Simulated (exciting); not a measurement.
# PdPt (R-3m) in exciting: reference runs

Reference runs on PdPt: the cell as given.

Program: exciting sodium. These are calculated values, not measurements. Logs are shortened: lines on timing, memory, paths and dates and some standing lists are left out, and cuts for length are marked.

**1. Starting point**

The structure is trigonal, space group R-3m (No. 166). Conventional cell: a = 2.767 Å, b = 2.767 Å, c = 13.681 Å, α = 90.00°, β = 90.00°, γ = 120.00°. Pt (site symmetry -3m) has 6 Pt at 2.77 Å and 6 Pd at 2.78 Å as nearest neighbours. Pd (site symmetry -3m) has 6 Pd at 2.77 Å and 6 Pt at 2.78 Å as nearest neighbours.

The cell comes from a database or a generator and needn't be the stable form of this composition.

**2. Single point, PBEsol**

The input, input.xml:

```xml
<input>
  <title>PdPt</title>
  <structure speciespath="./" tshift="false">
    <crystal scale="1">
      <basevect>2.614249573294 1.509337694904 8.617844408526</basevect>
      <basevect>-2.614249573294 1.509337694904 8.617844408526</basevect>
      <basevect>0.000000000000 -3.018675389808 8.617844408526</basevect>
    </crystal>
    <species speciesfile="Pt.xml" rmt="2.3">
      <atom coord="0.500000000000 0.500000000000 0.500000000000"/>
    </species>
    <species speciesfile="Pd.xml" rmt="2.3">
      <atom coord="0.000000000000 0.000000000000 0.000000000000"/>
    </species>
  </structure>
  <groundstate do="fromscratch" ngridk="11 11 11" rgkmax="9" gmaxvr="14" lmaxapw="10" lmaxmat="10" lmaxvr="8" xctype="GGA_PBE_SOL" stype="Fermi Dirac" swidth="0.00183747" nempty="18" ValenceRelativity="iora*" epsengy="1e-05" epspot="1e-05" maxscl="60" tforce="true" outputlevel="normal"/>
</input>
```

Potentials or basis: all-electron LAPW+lo, shipped species files, valence relativity iora*.

On the command line:

```
OMP_NUM_THREADS=1 exciting_smp
```

INFO.OUT:

```text
================================================================================
EXCITING SODIUM started
All units are atomic (Hartree, Bohr, etc.)
================================================================================

********************************************************************************
* Ground-state run starting from atomic densities                              *
********************************************************************************

++++++++++++++++++++++++++++++++++++++++++++++++++++++++++++++++++++++++++++++++
+ Starting initialization                                                      +
++++++++++++++++++++++++++++++++++++++++++++++++++++++++++++++++++++++++++++++++

 Lattice vectors (cartesian) :
      2.6142495733      1.5093376949      8.6178444085
     -2.6142495733      1.5093376949      8.6178444085
      0.0000000000     -3.0186753898      8.6178444085

 Reciprocal lattice vectors (cartesian) :
      1.2017187210      0.6938126270      0.2430300436
     -1.2017187210      0.6938126270      0.2430300436
      0.0000000000     -1.3876252541      0.2430300436

 Unit cell volume                           :     204.0249891652
 Brillouin zone volume                      :       1.2157834903

 Species :    1 (Pt)
     parameters loaded from                 :    Pt.xml
     name                                   :    platinum
     nuclear charge                         :     -78.00000000
     electronic charge                      :      78.00000000
     atomic mass                            :  355605.43990000
     muffin-tin radius                      :       2.30000000
     # of radial points in muffin-tin       :     450

     atomic positions (lattice) :
       1 :   0.50000000  0.50000000  0.50000000

 Species :    2 (Pd)
     parameters loaded from                 :    Pd.xml
     name                                   :    palladium
     nuclear charge                         :     -46.00000000
     electronic charge                      :      46.00000000
     atomic mass                            :  193991.79260000
     muffin-tin radius                      :       2.30000000
     # of radial points in muffin-tin       :     350

     atomic positions (lattice) :
       1 :   0.00000000  0.00000000  0.00000000

 Total number of atoms per unit cell        :       2

 Spin treatment                             :    spin-unpolarised

 Number of Bravais lattice symmetries       :      12
 Number of crystal symmetries               :      12

 k-point grid                               :      11   11   11
 Total number of k-points                   :     146
 k-point set is reduced with crystal symmetries

 R^MT_min * |G+k|_max (rgkmax)              :       9.00000000
 Species with R^MT_min                      :       1 (Pt)
 Maximum |G+k| for APW functions            :       3.91304348
 Maximum |G| for potential and density      :      14.00000000

 G-vector grid sizes                        :      45    45    45
 Total number of G-vectors                  :    9435

 Maximum angular momentum used for
     APW functions                          :      10
     computing H and O matrix elements      :      10
     potential and density                  :       8
     inner part of muffin-tin               :       2

 Total nuclear charge                       :    -124.00000000
 Total electronic charge                    :     124.00000000
 Total core charge                          :      76.00000000
 Total valence charge                       :      48.00000000

 Number of empty states                     :      18
 Total number of valence states             :      43

 Maximum Hamiltonian size                   :     260
 Maximum number of plane-waves              :     221
 Total number of local-orbitals             :      39

 Exchange-correlation type                  :      22
     PBEsol, Phys. Rev. Lett. 100, 136406 (2008)
     Generalised gradient approximation (GGA)

 Smearing scheme                            :    Fermi-Dirac
 Smearing width                             :       0.00183747

 Using multisecant Broyden potential mixing

++++++++++++++++++++++++++++++++++++++++++++++++++++++++++++++++++++++++++++++++
+ Ending initialization                                                        +
++++++++++++++++++++++++++++++++++++++++++++++++++++++++++++++++++++++++++++++++

********************************************************************************
* Groundstate module started                                                   *
********************************************************************************
 Output level for this task is set to normal

++++++++++++++++++++++++++++++++++++++++++++++++++++++++++++++++++++++++++++++++
+ Self-consistent loop started                                                 +
++++++++++++++++++++++++++++++++++++++++++++++++++++++++++++++++++++++++++++++++
 Density and potential initialised from atomic data

++++++++++++++++++++++++++++++++++++++++++++++++++++++++++++++++++++++++++++++++
+ SCF iteration number :    1                                                  +
++++++++++++++++++++++++++++++++++++++++++++++++++++++++++++++++++++++++++++++++
 Total energy                               :    -23463.62281228
 _______________________________________________________________
 Fermi energy                               :         0.48420128
 Kinetic energy                             :     26378.11064615
 Coulomb energy                             :    -49348.76821946
 Exchange energy                            :      -484.80647989
 Correlation energy                         :        -8.15875907

 DOS at Fermi energy (states/Ha/cell)       :        85.23988595

 Electron charges :
     core                                   :        76.00000000
     core leakage                           :         0.00221992
     valence                                :        48.00000000
     interstitial                           :         4.56562524
     charge in muffin-tin spheres :
                  atom     1    Pt          :        76.31640790
                  atom     2    Pd          :        43.11796685
     total charge in muffin-tins            :       119.43437476
     total charge                           :       124.00000000
[... 478 lines left out ...]
 Electron charges :
     core                                   :        76.00000000
     core leakage                           :         0.00206843
     valence                                :        48.00000000
     interstitial                           :         4.01390131
     charge in muffin-tin spheres :
                  atom     1    Pt          :        75.71806117
                  atom     2    Pd          :        44.26803752
     total charge in muffin-tins            :       119.98609869
     total charge                           :       124.00000000

 RMS change in effective potential (target) :  0.668746E-08  ( 0.100000E-04)
 Absolute change in total energy   (target) :  0.359593E-05  ( 0.100000E-04)
 Charge distance                   (target) :  0.355507E-08  ( 0.100000E-04)
 Abs. change in max-nonIBS-force   (target) :   0.00000      ( 0.500000E-04)

++++++++++++++++++++++++++++++++++++++++++++++++++++++++++++++++++++++++++++++++
| Convergency criteria checked for the last 2 iterations                       +
| Convergence targets achieved. Performing final SCF iteration                 +
++++++++++++++++++++++++++++++++++++++++++++++++++++++++++++++++++++++++++++++++
 Total energy                               :    -23486.19051105
 _______________________________________________________________
 Fermi energy                               :         0.40422595
 Kinetic energy                             :     26368.83963573
 Coulomb energy                             :    -49361.20935427
 Exchange energy                            :      -485.66077310
 Correlation energy                         :        -8.16001942

 DOS at Fermi energy (states/Ha/cell)       :       120.76041024

 Electron charges :
     core                                   :        76.00000000
     core leakage                           :         0.00206843
     valence                                :        48.00000000
     interstitial                           :         4.01390127
     charge in muffin-tin spheres :
                  atom     1    Pt          :        75.71806119
                  atom     2    Pd          :        44.26803754
     total charge in muffin-tins            :       119.98609873
     total charge                           :       124.00000000

++++++++++++++++++++++++++++++++++++++++++++++++++++++++++++++++++++++++++++++++
+ Self-consistent loop stopped                                                 +
++++++++++++++++++++++++++++++++++++++++++++++++++++++++++++++++++++++++++++++++
 STATE.OUT is written

--------------------------------------------------------------------------------
- Writing atomic positions and forces                                          -
--------------------------------------------------------------------------------

 Atomic positions (lattice) :
 atom     1  Pt  :     0.50000000    0.50000000    0.50000000
 atom     2  Pd  :     0.00000000    0.00000000    0.00000000

 Total atomic forces including IBS (cartesian) :
 atom     1  Pt  :     0.00000000    0.00000000   -0.00000000
 atom     2  Pd  :     0.00000000   -0.00000000    0.00000000

 Atomic force components including IBS (cartesian) :
 atom     1  Pt  :    -0.00000000   -0.00000000    0.00000000   HF force
                 :     0.00000000    0.00000000    0.00000000   core correction
                 :    -0.00000000   -0.00000000    0.00000000   IBS correction
 atom     2  Pd  :     0.00000000    0.00000000    0.00000000   HF force
                 :    -0.00000000   -0.00000000   -0.00000000   core correction
                 :     0.00000000    0.00000000   -0.00000000   IBS correction

********************************************************************************
* Groundstate module stopped                                                   *
********************************************************************************

--------------------------------------------------------------------------------
- CAUTION! Warnings have been written in file WARNING.OUT !                    -
--------------------------------------------------------------------------------
================================================================================
| EXCITING SODIUM stopped                                                      =
================================================================================
```

Run time: 3.6 min. Hardware: 1 thread of AMD EPYC 7R43 (Zen 3), shared host; peak memory 0.14 GiB.

Results:

| Quantity | Value |
| --- | --- |
| Free energy | -639091.8373 eV |
| Band gap on the k mesh | none (metal or under the smearing width) |
| All electrons inside the program's atomic spheres | Pt 75.72; Pd 44.27 (radii Pt 2.3, Pd 2.3 bohr) |

Caveat: the log's total energy holds no entropy term; the free energy is that total less TS from the occupations. Spin-orbit coupling is left out, which matters for the levels of Pt.
